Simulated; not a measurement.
Crystal: PIr2.

```
CELL_PARAMETERS angstrom
0.00000 2.76750 2.76750
2.76750 0.00000 2.76750
2.76750 2.76750 0.00000
ATOMIC_POSITIONS crystal
Ir 0.75000 0.75000 0.75000
Ir 0.25000 0.25000 0.25000
P 0.00000 0.00000 0.00000
```

Program: an electronic-structure code. Alike in all runs: task band structure; potentials or basis built-in PAW; cell as given; cutoff (eV) 420; smearing fermi-dirac 0.05 eV.

Task: Order these runs on this cell by their pressure, lowest first.
A. level revPBE; spin off; k mesh 8 × 8 × 8
B. level PBEsol; spin SOC, no magnetisation; k mesh 6 × 6 × 6
C. level LDA; spin SOC, no magnetisation; k mesh 6 × 6 × 6
D. level BLYP; spin off; k mesh 8 × 8 × 8

Result: C (-4.6 GPa), B (-0.1 GPa), A (10.7 GPa), D (22.0 GPa).

Caveats: the PAW data sets come from PBE, with cores solved anew for the run's functional, which leaves a small shift of forces and pressure; so large a pressure means that the cell lies far from this level's equilibrium, or that cutoff or potentials fall short (some runs).

Time and hardware: 4 timed runs behind this (inputs of 3 atoms) needed 2.9 to 34 s of wall time each, on 2 threads of Arm Neoverse V1. The hosts were shared with other jobs. The program was a development build.
